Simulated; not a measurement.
The system is CrAgS2.

```xyz
4
Lattice="1.7487 1.0096 6.8270 -1.7487 1.0096 6.8270 0.0000 -2.0192 6.8270" Properties=species:S:1:pos:R:3 pbc="T T T"
Ag    0.0000    0.0000   17.2860
Cr    0.0000    0.0000    0.0000
S     0.0000    0.0000    5.4459
S     0.0000    0.0000   14.9245
```

Program: an electronic-structure code. Alike in all runs: potentials or basis built-in PAW; spin collinear, ferromagnetic start; cell as given; smearing fermi-dirac 0.05 eV. Hardware: 2 threads of Arm Neoverse V1, on a shared host.

**Question.** Order these runs on this cell by their wall time, lowest first.
A. task single point; level PBE; k mesh 6 × 6 × 6; cutoff (eV) 420
B. task band structure; level PBEsol; k mesh 9 × 9 × 9; cutoff (eV) 420; points for each segment of the path 14
C. task projected density of states; level r2SCAN; k mesh 9 × 9 × 9; cutoff (eV) 500

**Answer.** A (9.9 s), B (51 s), C (160 s).

Caveats: a cell with one magnetic atom can't hold antiferromagnetic order, which such compounds often take; the magnetic or orbital state may not be the lowest (some runs); odd divisions of the mesh miss points on the zone boundary, where band edges often lie, so the gap on the mesh can be too wide (some runs).
